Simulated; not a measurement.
A series in volume per atom on Ga

All results are calculated. Periodic Kohn-Sham DFT of a crystal at fixed atoms; pressure and stress are positive in compression; the energy is the free energy less that of spherical unpolarised free atoms; site moments are those in the method's own spheres, positive along +z.

Cell of the first row (space group C2/c, No. 15):
```
Ga
1.0
      1.3548    -3.9443     0.0000
      1.3548     3.9443     0.0000
     -0.1151     0.0000     3.2620
Ga
2
Direct
  0.86900 0.13100 0.25000
  0.13100 0.86900 0.75000
```

Settings of every row: method all-electron LAPW; functional PBE; relativity scalar; k mesh 14x14x11; filling fermi-dirac; smearing width 0.03 eV; basis error target 0.5 meV/atom; nucleus gaussian.

Atom start moment: 0 on all atoms.

```
row  volume per atom (Å³)  energy less free atoms (eV/atom)  pressure (GPa)
  1                17.431                           -2.8542           5.979
  2                17.616                           -2.8607           5.181
  3                17.801                           -2.8662            4.42
  4                18.172                           -2.8748           3.008
  5                18.358                           -2.8779           2.362
  6                18.543                                 ?               ?
  7                18.729                            -2.882           1.188
  8                18.914                            -2.883            0.66
  9                19.285                           -2.8834          -0.291
 10                 19.47                           -2.8828          -0.727
 11                19.656                           -2.8817          -1.137
```

Question: what energy less free atoms and pressure should row 6 give?

Worked fit of energy less free atoms. Take u = (V_r/V)^(2/3) − 1 with V_r = 18.544 Å³ an atom, which is twice the finite (Eulerian) strain; such expansions in the strain, on which the Birch-Murnaghan equation of state is built, carry the rest volume and the bulk modulus. The shown rows have u = 0.04213, 0.03482, 0.02764, 0.0136, 0.00674, -0.0066, -0.01308, -0.02578, -0.03196, -0.03808. Least squares give energy less free atoms = −2.88028 + 0.3038 × u + 7.228 × u² + 6 × u³ eV/atom; a parabola predicts inner rows, each left out in turn, worse (root mean square 8.1e-05 against 2.9e-05 eV/atom). All shown rows lie on it to the printed digit. Its lowest point lies at u = -0.0216, or V = 19.16 Å³ an atom, and the curvature there gives the bulk modulus at fixed shape and fractions, B = (4/9)(1 + u)² E″(u)/V = 48.7 GPa. Letting shape and atoms relax would as a rule lower it, by much in layered, chain or molecular crystals. The withheld row has u = 4e-05, so the fit gives −2.88028 + 0.3038 × (4e-05) + 7.228 × (4e-05)² + 6 × (4e-05)³ = -2.8803 eV/atom.

The calculation gave -2.8803 eV/atom. The fit meets it to the printed digit.

Worked fit of pressure. Take u = (V_r/V)^(2/3) − 1 with V_r = 18.544 Å³ an atom, which is twice the finite (Eulerian) strain; such expansions in the strain, on which the Birch-Murnaghan equation of state is built, carry the rest volume and the bulk modulus. The shown rows have u = 0.04213, 0.03482, 0.02764, 0.0136, 0.00674, -0.0066, -0.01308, -0.02578, -0.03196, -0.03808. Least squares give pressure = 1.7591 + 87.572 × u + 303.67 × u² GPa; a straight line predicts inner rows, each left out in turn, worse (root mean square 0.17 against 0.0065 GPa). The rows lie off it by -0.009, 0.004, 0.008, 0.002, -0.001, -0.006, -0.006, 0.006, 0.003, -0.002 (root mean square 0.0054 GPa). The pressure vanishes at u = -0.0217, or V = 19.17 Å³ an atom, and there the bulk modulus at fixed shape and fractions is B = −V dP/dV = (2/3)(1 + u) dP/du = 48.5 GPa. Letting shape and atoms relax would as a rule lower it, by much in layered, chain or molecular crystals. The withheld row has u = 4e-05, so the fit gives 1.7591 + 87.572 × (4e-05) + 303.67 × (4e-05)² = 1.763 GPa.

The calculation gave 1.755 GPa. The fit lies 0.008 GPa (0.11 % of the column's range) above it; its largest miss of a shown row is 0.009 GPa.

Cost: 11 timed runs behind this (inputs of 2 atoms) needed 63 s to 2.4 min of wall time each (median 2.1 min), on one thread of various Arm Neoverse and Intel Xeon processors. Launch command: `dft run input.yaml --threads 1 --pin off --max-ram 3072MiB --backend cpu --events-out ev --progress --plain --runs-dir out`. The hosts were shared, so the times are rough. The program was a development build.
